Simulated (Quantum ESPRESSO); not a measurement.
A run of Quantum ESPRESSO 7.5 is set up as follows.

Contents of pw.in:

```
&CONTROL
  calculation = 'scf'
  prefix = 'pwscf'
  outdir = './tmp'
  pseudo_dir = './pseudo'
  tprnfor = .true.
  tstress = .true.
  disk_io = 'low'
/
&SYSTEM
  ibrav = 0
  celldm(1) = 8
  nat = 4
  ntyp = 3
  ecutwfc = 55
  ecutrho = 440
  nbnd = 31
  input_dft = 'pbesol'
  occupations = 'smearing'
  smearing = 'fd'
  degauss = 0.00367493
  nspin = 2
  starting_magnetization(1) = 0.2143
  starting_magnetization(2) = 0.0556
  starting_magnetization(3) = 0
/
&ELECTRONS
  conv_thr = 8d-10
  electron_maxstep = 120
  mixing_beta = 0.3
/
ATOMIC_SPECIES
Nd   144.2420 Nd.paw.z_14.atompaw.wentzcovitch.v1.2.upf
Ni    58.6934 ni_pbe_v1.4.uspp.F.UPF
C     12.0110 C.pbe-n-kjpaw_psl.1.0.0.UPF
CELL_PARAMETERS alat
  0.9087995950909   0.0000000000000   0.0000000000000
  0.0000000000000   0.5328374713904   0.7189473252983
  0.0000000000000  -0.5328374713904   0.7189473252983
ATOMIC_POSITIONS crystal
Nd     0.0000000000    0.0038955600    0.0038955600
Ni     0.5000000000    0.6152525600    0.6152525600
C      0.5000000000    0.1547278400    0.4561230400
C      0.5000000000    0.4561230400    0.1547278400
K_POINTS automatic
7 7 7 0 0 0
```

pp_density.in

```
&INPUTPP
  prefix = 'pwscf'
  outdir = './tmp'
  filplot = 'density.dat'
  plot_num = 0
/
&PLOT
  nfile = 1
  filepp(1) = 'density.dat'
  iflag = 3
  output_format = 6
  fileout = 'density.cube'
/
```

The input pp_potential.in:

```
&INPUTPP
  prefix = 'pwscf'
  outdir = './tmp'
  filplot = 'potential.dat'
  plot_num = 11
/
&PLOT
  nfile = 1
  filepp(1) = 'potential.dat'
  iflag = 3
  output_format = 6
  fileout = 'potential.cube'
/
```

The input pp_spin.in:

```
&INPUTPP
  prefix = 'pwscf'
  outdir = './tmp'
  filplot = 'spin.dat'
  plot_num = 6
/
&PLOT
  nfile = 1
  filepp(1) = 'spin.dat'
  iflag = 3
  output_format = 6
  fileout = 'spin.cube'
/
```

Potentials or basis: SSSP 1.3 efficiency PBE.

Launch:

```bash
$ OMP_NUM_THREADS=1 mpirun -n 2 pw.x -nk 2 -in pw.in > pw.out
$ OMP_NUM_THREADS=1 mpirun -n 1 pp.x -in pp_density.in > pp_density.out
$ OMP_NUM_THREADS=1 mpirun -n 1 pp.x -in pp_potential.in > pp_potential.out
$ OMP_NUM_THREADS=1 mpirun -n 1 pp.x -in pp_spin.in > pp_spin.out
```

(1) Estimate the site moments.

(2) Estimate the absolute moment.

(3) What does it give for the band gap on the k mesh?

Answers

(1) Nd +3.16; Ni +0.01; C -0.00 μB.

(2) 3.54 μB per cell.

(3) none (metal or under the smearing width).

Caveat: the magnetic or orbital state may not be the lowest; spin-orbit coupling is left out, which moves the levels of the heavy elements; without U or exact exchange the f levels are misplaced, which can close gaps and shift moments and volumes.

Cost: a run of the PBEsol single point behind this (4 atoms in its input) took 5.3 min on 2 MPI ranks of Intel Xeon 6975P-C (Granite Rapids). The host was shared with other jobs, which can slow a run.
